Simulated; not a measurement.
Relativity in ZnNi

```
Zn Ni
1.0
     2.69658    0.00000    0.00000
     0.00000    2.69658    0.00000
     0.00000    0.00000    3.18195
Zn Ni
1 1
Direct
  0.50000 0.50000 0.50000
  0.00000 0.00000 0.00000
```

Atom numbers follow the list: Zn1, Ni2.

Structure from Materials Project entry mp-429 (possibly hypothetical), not relaxed further.

Spin polarisation is left out, and whether a magnetic state lies lower isn't shown here.

One fixed cell is solved with r²SCAN by full-potential LAPW under different relativistic treatments. Pressure is positive in compression.

Numerical set-up: a Γ-centred 12×12×10 k mesh, Fermi–Dirac smearing of 0.03 eV, basis error target 1 meV/atom, no spin polarisation.

```tsv
setting	P (GPa)	lowest level at Γ above −25 eV, from the valence-band top or, without a gap, the Fermi level (eV)
scalar-relativistic	?	-10.86
non-relativistic	3.92	?
```

Question: What belongs in the row "scalar-relativistic", column "P (GPa)"?

Answer: -0.21.

Question: What belongs in the row "non-relativistic", column "lowest level at Γ above −25 eV, from the valence-band top or, without a gap, the Fermi level (eV)"?

Answer: -10.61.

Of two timed runs behind this (inputs of 2 atoms), the shorter took 23 s of wall time and the longer 55 s, on one thread of Arm Neoverse V1 (where recorded). Launch command of the longer: `dft run input.yaml --threads 1 --pin off --max-ram 2048MiB --backend cpu --events-out ev --progress --plain --runs-dir out`. Some hosts were shared with other jobs. The program was a development build.
